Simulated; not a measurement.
Here is a calculation.

Contents of input.yaml:

```yaml
crystal:
  lattice:
    - [1.147050505, -2.46702512, 0.0]
    - [1.147050505, 2.46702512, 0.0]
    - [0.0, 0.0, 4.06431074]
  atoms:
    - { symbol: Cr, position: [0.87053258, 0.12946742, 0.25] }
    - { symbol: Cr, position: [0.12946742, 0.87053258, 0.75] }
kpoints:
  mp_grid: { grid: [13, 13, 7] }
scf:
  occupations: { method: methfessel_paxton, width: 0.1 }
hamiltonian:
  xc: pbesol
  pseudopotentials: { kind: all_electron, lapw: { basis_error: 0.001 } }
  hubbard:
    sites: [{ species: Cr, l: d, u_eff: 7 }]
    double_counting: fll
    projectors: ortho-atomic
magnetization:
  spin_polarized: true
output:
  forces: true
  stress: true
  eigenvalues: true
  dos: { projected: false, de: 0.2, e_range: [-10, 8] }
  hubbard: {}
```

Potentials or basis: all-electron LAPW, scalar-relativistic.

Launch:

```bash
$ dft run input.yaml --threads 2 --pin off --max-ram 6144MiB --backend cpu --events-out ev --progress --plain --runs-dir out
```

(1) Estimate the net moment.

(2) Estimate the band gap on the k mesh.

(3) Predict the pressure.

## Answers

(1) 9.27 μB per cell.

(2) none (metal or under the smearing width).

(3) 142.5 GPa.

Caveat: the magnetic state may not be the lowest; the pressure on the cell as given is tens of GPa; the U is typed as a test and isn't derived for this compound.

The run behind this (2 atoms in its input) took 3.6 min of wall time on 2 threads of Arm Neoverse V1, with a peak memory of 0.93 GiB. The host was shared, and the program was a development build.
